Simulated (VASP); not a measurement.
Runs of VASP 6.6.1 on TlBr. It takes space group Fm-3m (No. 225, cubic). Conventional cell: a = 6.684 Å, b = 6.684 Å, c = 6.684 Å, α = 90.00°, β = 90.00°, γ = 90.00°. Around Tl (site symmetry m-3m) lie 6 Br at 3.34 Å. Br (site symmetry m-3m) has 6 Tl at 3.34 Å as nearest neighbours. The cell comes from a database or a generator and needn't be the stable form of this composition.

| task | level | potentials or basis | spin | cell | cutoff (eV) | smearing | gap on the mesh (eV) | pressure (GPa) | moment (μB) |
| --- | --- | --- | --- | --- | --- | --- | --- | --- | --- |
| single point | LDA | VASP PAW LDA potentials, release 64 (Tl_d, Br) | off | as given | 520 | gaussian 0.05 eV | (a) | -2.3 | - |
| electric field gradients | PBEsol+D3 | VASP PAW PBE potentials, release 64 (Tl_d_GW, Br_GW) | collinear, ferromagnetic start | as given | 550 | fermi-dirac 0.05 eV | 2.32 | (b) | 0.00 |
| band structure | PBEsol+D3 | VASP PAW PBE potentials, release 64 (Tl_d, Br) | collinear, ferromagnetic start | volume scaled by 0.92 | 520 | gaussian 0.01 eV | - | - | 0.00 |
| single point | optPBE-vdW | VASP PAW PBE potentials, release 64 (Tl_d, Br) | off | as given | 520 | gaussian 0.01 eV | 2.46 | 0.6 | - |

Alike in all rows: k mesh 7 × 7 × 7.

Question: Estimate the missing entries.

Answer: (a) 2.20; (b) 0.0.

Caveats: spin-orbit coupling is left out, which as a rule narrows the gap of such compounds by several tenths of an eV (some runs); an odd mesh through Γ misses points on the zone boundary, where band edges often lie (some runs); the PAW data sets were made with another functional, which shifts forces and pressure a little (some runs); spin-orbit coupling is left out, which moves the levels of the heavy elements (some runs); pairwise dispersion overbinds metals, which lowers pressure and volume (some runs).

A k mesh can miss the band edges, and the runs leave out spin-orbit coupling on Br, Tl.

The runs don't all hold the same shells in valence.

Cost: 4 timed runs behind this (inputs of 2 atoms) took 25 to 91 s of wall time each, on one MPI rank of Intel Xeon Platinum 8375C (Ice Lake). Among them: LDA single point, 25 s; optPBE-vdW single point, 68 s; PBEsol+D3 band structure, 91 s. The times give a sense of scale, and aren't a controlled comparison. The hosts were shared, so the times are rough.
